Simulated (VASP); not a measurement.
# GaAs (Pmm2) in VASP: further runs

The runs below take GaAs through single point, with PBEsol.

Everything below comes from runs of VASP 6.6.1. Logs are shortened: lines on timing, memory, paths and dates and some standing lists are left out, and cuts for length are marked.

## (1) Starting point

Symmetry: Pmm2, No. 25, orthorhombic system. Conventional cell: a = 2.675 Å, b = 5.269 Å, c = 2.822 Å, α = 90.00°, β = 90.00°, γ = 90.00°. As (site symmetry mm2) has 4 As at 2.68 to 2.82 Å and 2 Ga at 2.82 Å as nearest neighbours. Ga (site symmetry mm2) is surrounded by 4 Ga at 2.68 to 2.82 Å and 2 As at 2.82 Å.

Measurements of this composition are mostly on another form, of space group No. 216.

## (2) Single point, PBEsol

Contents of INCAR:

```
SYSTEM = GaAs
PREC = Accurate ; ENCUT = 800
EDIFF = 0.01 ; ISMEAR = 0
SIGMA = 0.05 ; LREAL = .FALSE.
LASPH = .TRUE. ; NELM = 100
ALGO = Normal ; ISIF = 2
LWAVE = .FALSE. ; LCHARG = .FALSE.
GGA = PS ; NBANDS = 16
ADDGRID = .FALSE.
```

Contents of KPOINTS:

```
Automatic mesh
0
G
  6 3 6
  0 0 0
```

Contents of POSCAR:

```
GaAs
1.0
    2.6750630000      0.0000000000      0.0000000000
    0.0000000000      5.2694780000      0.0000000000
    0.0000000000      0.0000000000      2.8221000000
As Ga
1 1
Direct
    0.0141310000      0.0026390000     -0.0361220000
   -0.0024510000      0.4976780000      0.6388620000
```

Potentials or basis: VASP PAW PBE potentials, release 64 (As, Ga_h).

On the command line:

```
> cat potpaw_PBE.64/As/POTCAR potpaw_PBE.64/Ga_h/POTCAR > POTCAR
> mpirun -np 1 vasp_std > vasp.out
```

OUTCAR:

```text
SYSTEM = GaAs
   PREC = Accurate
   ENCUT = 800
   EDIFF = 0.01
   ISMEAR = 0
   LREAL = .FALSE.
   LASPH = .TRUE.
   NELM = 100
   ISIF = 2
   GGA = PS

 Found     56 irreducible k-points:

 Following reciprocal coordinates:
            Coordinates               Weight
  0.000000  0.000000  0.000000      1.000000
  0.166667  0.000000  0.000000      2.000000
  0.333333  0.000000  0.000000      2.000000
  0.500000  0.000000  0.000000      1.000000
  0.000000  0.333333  0.000000      2.000000
  0.166667  0.333333  0.000000      2.000000
   k-points           NKPTS =     56   k-points in BZ     NKDIM =     56   number of bands    NBANDS=     16
   number of dos      NEDOS =    301   number of ions     NIONS =      2
   total plane-waves  NPLWV =  39200
   dimension x,y,z NGX =    28 NGY =   50 NGZ =   28
   dimension x,y,z NGXF=    56 NGYF=  100 NGZF=   56
   ions per type =               1   1
   NGX,Y,Z   is equivalent  to a cutoff of  17.40, 15.77, 16.49 a.u.
   NGXF,Y,Z  is equivalent  to a cutoff of  34.80, 31.55, 32.99 a.u.
 SYSTEM =  GaAs
   PREC   = accura    normal or accurate (medium, high low for compatibility)
   ISTART =      0    job   : 0-new  1-cont  2-samecut
   ICHARG =      2    charge: 1-file 2-atom 10-const
   ISPIN  =      1    spin polarized calculation?
   LNONCOLLINEAR =      F non collinear calculations
   LSORBIT =      F    spin-orbit coupling
   LASPH  =      T    aspherical Exc in radial PAW
   ENCUT  =  800.0 eV  58.80 Ry    7.67 a.u.   6.17 12.15  6.51*2*pi/ulx,y,z
   NELM   =    100;   NELMIN=  2; NELMDL= -5     # of ELM steps
   EDIFF  = 0.1E-01   stopping-criterion for ELM
   LREAL  =      F    real-space projection
   EDIFFG = 0.1E+00   stopping-criterion for IOM
   NSW    =      0    number of steps for IOM
   IBRION =     -1    ionic relax: 0-MD 1-quasi-New 2-CG
   NFREE  =      0    steps in history (QN), initial steepest desc. (CG)
   ISIF   =      2    stress and relaxation
   ISYM   =      2    0-nonsym 1-usesym 2-fastsym
   POTIM  = 0.5000    time-step for ionic-motion
   TEBEG  =    0.0;   TEEND  =   0.0 temperature during run
   PSTRESS=    0.0 pullay stress
   NELECT =      18.0000    total number of electrons
   NUPDOWN=      -1.0000    fix difference up-down
   EMIN   =  10.00;   EMAX   =-10.00  energy-range for DOS
   EFERMI =   0.00;   METHOD = LEGACY
   ISMEAR =     0;   SIGMA  =   0.05  broadening in eV -4-tet -1-fermi 0-gaus
   EFERMI_NEDOS =   21; number of points for ismear=-14 and -15
   IALGO  =     38    algorithm
   IMIX   =      4    mixing-type and parameters
     AMIX     =   0.40;   BMIX     =  1.00
     AMIX_MAG =   1.60;   BMIX_MAG =  1.00
  volume/ion in A,a.u.               =      19.89       134.23
  Fermi-wavevector in a.u.,A,eV,Ry     =   1.256824  2.375052 21.491839  1.579606
  Thomas-Fermi vector in A             =   2.390513
   LORBIT       =      0    0 simple, 1 ext, 2 COOP (PROOUT), +10 PAW based schemes
   GGA     = PS    functional components
   LHFCALC =     F    Hartree Fock is set to
   AEXX    =    0.0000 exact exchange contribution
   IVDW    =     0    specifies the selected vdW correction
   LEPSILON=     F    determine dielectric tensor
   LRPA    =     F    only Hartree local field effects (RPA)
 non-spin polarized calculation
 Gauss-broadening in eV      SIGMA  =   0.05
  energy-cutoff  :      800.00
  volume of cell :       39.78
 maximum number of plane-waves:      2068
 NGX is ok and might be reduce to    28
   NGX = 13   NGY = 25   NGZ = 13

 number of electron      18.0000000 magnetization

 Free energy of the ion-electron system (eV)
  ---------------------------------------------------
  ext. energy  EPLUGINS =         0.00000000
  ---------------------------------------------------
  free energy    TOTEN  =        -8.40929018 eV

  energy without entropy =       -8.40798220  energy(sigma->0) =       -8.40863619

 E-fermi :   6.1584     XC(G=0): -10.6461

 val. band max:        6.1536623099   @ k =   0.3333   0.0000   0.5000
 cond. band min:       6.1631610119   @ k =   0.5000   0.0000   0.5000
 fundamental gap:      0.0094987019
 Fermi energy:         6.1583932817

 k-point     1 :       0.0000    0.0000    0.0000
  band No.  band energies     occupation
      1      -9.0555      2.00000
      2      -8.9586      2.00000
      3      -8.6989      2.00000
      4      -8.6161      2.00000
      5      -8.5742      2.00000
      6      -7.7917      2.00000
      7      -1.7182      2.00000
      8       0.4288      2.00000
      9       9.7454      0.00000
     10      11.4939      0.00000
     11      12.9795      0.00000
     12      13.5581      0.00000
     13      15.8825      0.00000
     14      17.2751      0.00000
     15      17.6601      0.00000
     16      18.1357      0.00000

 k-point     2 :       0.1667    0.0000    0.0000
  band No.  band energies     occupation
      1      -8.9843      2.00000
      2      -8.8988      2.00000
      3      -8.6938      2.00000
      4      -8.6725      2.00000
      5      -8.6161      2.00000
      6      -7.2606      2.00000
      7      -1.1662      2.00000
      8       0.9665      2.00000
      9       7.2868      0.00000
     10      10.2077      0.00000
     11      12.9434      0.00000
     12      13.4372      0.00000
     13      14.2272      0.00000
     14      16.6043      0.00000
     15      17.5768      0.00000
     16      18.3995      0.00000

 k-point     3 :       0.3333    0.0000    0.0000
  band No.  band energies     occupation
      1      -8.9318      2.00000
      2      -8.7814      2.00000
      3      -8.7055      2.00000
      4      -8.6986      2.00000
      5      -8.6832      2.00000
      6      -5.7379      2.00000
      7       0.5128      2.00000
      8       2.3910      2.00000
      9       2.4856      2.00000
     10       7.8606      0.00000
     11      11.3762      0.00000
     12      11.5977      0.00000
     13      15.1277      0.00000
     14      15.7384      0.00000
     15      19.1728      0.00000
     16      19.8017      0.00000

 k-point     4 :       0.5000    0.0000    0.0000
  band No.  band energies     occupation
      1      -8.9159      2.00000
      2      -8.8338      2.00000
      3      -8.7393      2.00000
      4      -8.6780      2.00000
      5      -8.6035      2.00000
      6      -4.2880      2.00000
      7      -0.1643      2.00000
      8       2.8864      2.00000
      9       3.5408      2.00000
     10       4.3359      2.00000
     11       9.4247      0.00000
     12      12.1936      0.00000
     13      16.1191      0.00000
     14      17.2080      0.00000
     15      19.9770      0.00000
     16      20.3672      0.00000

 k-point     5 :       0.0000    0.3333    0.0000
  band No.  band energies     occupation
      1      -9.0534      2.00000
      2      -8.9186      2.00000
      3      -8.7022      2.00000
      4      -8.6164      2.00000
      5      -8.5742      2.00000
      6      -7.6375      2.00000
      7      -3.3038      2.00000
      8       3.5180      2.00000
      9       8.6896      0.00000
     10       9.8630      0.00000
     11      11.6250      0.00000
     12      14.0536      0.00000
     13      15.4453      0.00000
     14      16.8013      0.00000
     15      16.9696      0.00000
     16      17.7742      0.00000

 k-point     6 :       0.1667    0.3333    0.0000
  band No.  band energies     occupation
      1      -8.9838      2.00000
      2      -8.8653      2.00000
      3      -8.6967      2.00000
      4      -8.6763      2.00000
      5      -8.6161      2.00000
      6      -7.1003      2.00000
      7      -2.7417      2.00000
      8       4.0309      2.00000
      9       7.4429      0.00000
     10       9.2175      0.00000
     11      10.3229      0.00000
     12      12.0357      0.00000
     13      14.6837      0.00000
     14      16.2072      0.00000
     15      18.3652      0.00000
     16      18.8947      0.00000

 [... further k-points ...]

------------------------ aborting loop because EDIFF is reached ----------------------------------------

  FORCE on cell =-STRESS in cart. coord.  units (eV):
  Direction    XX          YY          ZZ          XY          YZ          ZX
  --------------------------------------------------------------------------------------
  -------------------------------------------------------------------------------------
  Total        1.3776609      1.8982650      0.8660089      0.0009430     -0.0205981     -0.0026826
  in kB       55.4854222     76.4528049     34.8785900      0.0379813     -0.8295909     -0.1080408
  external PRESSURE =      55.6056057 kB  Pullay stress =       0.0000000 kB

 VOLUME and BASIS-vectors are now :
 -----------------------------------------------------------------------------
  energy-cutoff  :      800.00
  volume of cell :       39.78
      direct lattice vectors                 reciprocal lattice vectors
     2.675063000  0.000000000  0.000000000     0.373822972  0.000000000  0.000000000
     0.000000000  5.269478000  0.000000000     0.000000000  0.189772118  0.000000000
     0.000000000  0.000000000  2.822100000     0.000000000  0.000000000  0.354346054

 POSITION                                       TOTAL-FORCE (eV/Angst)
 -----------------------------------------------------------------------------------
      0.03780      0.01391      2.72016        -0.017064     -0.060238     -0.087915
      2.66851      2.62250      1.80293         0.017064      0.060238      0.087915
 -----------------------------------------------------------------------------------
    total drift:                                0.002143     -0.006282      0.026761

  FREE ENERGIE OF THE ION-ELECTRON SYSTEM (eV)
  ---------------------------------------------------
  free  energy   TOTEN  =        -8.4092901791 eV

  energy  without entropy=       -8.4079821988  energy(sigma->0) =       -8.40863619
```

It took 12 s on 1 thread of Intel Xeon 6975P-C (Granite Rapids), shared host; peak memory 0.23 GiB.

The run converged, but some of its settings lie outside the range that counts as converged, so its numbers aren't taken as properties of the crystal.

Results:

```yaml
Free_energy: -8.4093 eV
Pressure: 5.6 GPa
Largest_force: 0.108 eV/Å
Band_gap_on_the_k_mesh: none (metal or under the smearing width)
```

Caveat: the k mesh is coarse (spacing up to 0.40 Å⁻¹), so the values aren't converged; the PAW data sets were made with another functional, which shifts forces and pressure a little.

## (3) Single point, PBEsol

INCAR: that of step 2 with these lines changed.

```diff
@@ -2,3 +2,3 @@
 PREC = Accurate ; ENCUT = 800
-EDIFF = 0.01 ; ISMEAR = 0
+EDIFF = 0.001 ; ISMEAR = 0
 SIGMA = 0.05 ; LREAL = .FALSE.
```

KPOINTS is that of step 2.

Contents of POSCAR:

```
GaAs
1.0
    2.6750630000      0.0000000000      0.0000000000
    0.0000000000      5.2694780000      0.0000000000
    0.0000000000      0.0000000000      2.8221000000
As Ga
1 1
Direct
    0.0000000000      0.0000000000      0.0006130000
    0.0000000000      0.5000000000      0.6493870000
```

Potentials or basis: VASP PAW PBE potentials, release 64 (As, Ga_h).

On the command line:

```
> cat potpaw_PBE.64/As/POTCAR potpaw_PBE.64/Ga_h/POTCAR > POTCAR
> mpirun -np 1 vasp_std > vasp.out
```

It took 9.4 s on 1 thread of Intel Xeon 6975P-C (Granite Rapids), shared host; peak memory 0.21 GiB.

The run converged, but some of its settings lie outside the range that counts as converged, so its numbers aren't taken as properties of the crystal.

What came out:

| Quantity | Value |
| --- | --- |
| Free energy | -8.4039 eV |
| Pressure | -3.4 GPa |
| Largest force | 0.094 eV/Å |
| Band gap on the k mesh | none (metal or under the smearing width) |

Caveat: the k mesh is coarse (spacing up to 0.40 Å⁻¹), so the values aren't converged; the PAW data sets were made with another functional, which shifts forces and pressure a little.

## (4) Single point, PBEsol

INCAR is that of step 3.

KPOINTS is that of step 3.

Contents of POSCAR:

```
GaAs
1.0
    2.6750630000      0.0000000000      0.0000000000
    0.0000000000      5.2694780000      0.0000000000
    0.0000000000      0.0000000000      2.8221000000
As Ga
1 1
Direct
    0.0141310000      0.0026390000     -0.0361220000
   -0.0024510000      0.4976780000      0.6388620000
```

On the command line:

```
> cat potpaw_PBE.64/As/POTCAR potpaw_PBE.64/Ga_h/POTCAR > POTCAR
> mpirun -np 1 vasp_std > vasp.out
```

Wall time 15 s (1 thread of Intel Xeon 6975P-C (Granite Rapids), shared host); peak memory 0.23 GiB.

The run converged, but some of its settings lie outside the range that counts as converged, so its numbers aren't taken as properties of the crystal.

What came out:

```yaml
Free_energy: -8.4088 eV
Pressure: -3.2 GPa
Largest_force: 0.103 eV/Å
Band_gap_on_the_k_mesh: none (metal or under the smearing width)
```

Caveat: the k mesh is coarse (spacing up to 0.40 Å⁻¹), so the values aren't converged; the PAW data sets were made with another functional, which shifts forces and pressure a little.
